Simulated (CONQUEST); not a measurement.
**InAs under changes of volume**

One of the cells (27.489 Å³/atom); the others are scaled copies at fixed shape and fractional positions:

```
In As
1.0
     4.26810    0.00000    0.00000
     0.00000    4.26810    0.00000
     0.00000    0.00000    6.03600
In As
2 2
Direct
  0.00000 0.00000 0.00000
  0.50000 0.50000 0.50000
  0.00000 0.50000 0.25000
  0.50000 0.00000 0.75000
```

```yaml
Program: CONQUEST 1.3
Functional: PBEsol
Potentials_or_basis: PseudoDojo NC PBEsol, DZP, grid of 40 × 40 × 60 points
k_mesh: 6 × 6 × 5
Occupations: fermi-dirac, width 0.05 eV
Spin: no spin polarisation
```

```tsv
volume (Å³/atom)	energy over the lowest point (meV/atom)	pressure (GPa)
25.840	50.11	6.8
26.389	30.05	5.0
26.939	15.53	3.5
27.489	?	?
28.039	1.00	0.9
28.588	0.00	-0.3
29.138	2.76	-1.3
```

**Question.** What does the run at 27.489 Å³/atom give?

**Answer.** Energy over the lowest point 6.02 meV/atom; pressure 2.0 GPa.

Worked out: A Birch-Murnaghan fit of order 3 (a polynomial in V^(-2/3)) to the other rows has its minimum at 28.45 Å³/atom with B0 = V·E''(V) = 57 GPa and B' = 4.3. It gives 6.00 meV/atom at 27.489 Å³/atom, against the run's 6.02, and -dE/dV = 2.1 GPa, against 2.0.

Energies are extrapolated to zero smearing.

Caveats: the basis of atomic orbitals isn't converged, which shifts pressures, moduli and gaps; the run breaks the cell's symmetry a little.

Timing: 7 timed runs behind this (PBEsol equation of state) needed 48 to 54 s of wall time each (median 51 s), on one thread of Intel Xeon Platinum 8488C (Sapphire Rapids). Launch command: `OMP_NUM_THREADS=1 Conquest`. The hosts were shared with other jobs.
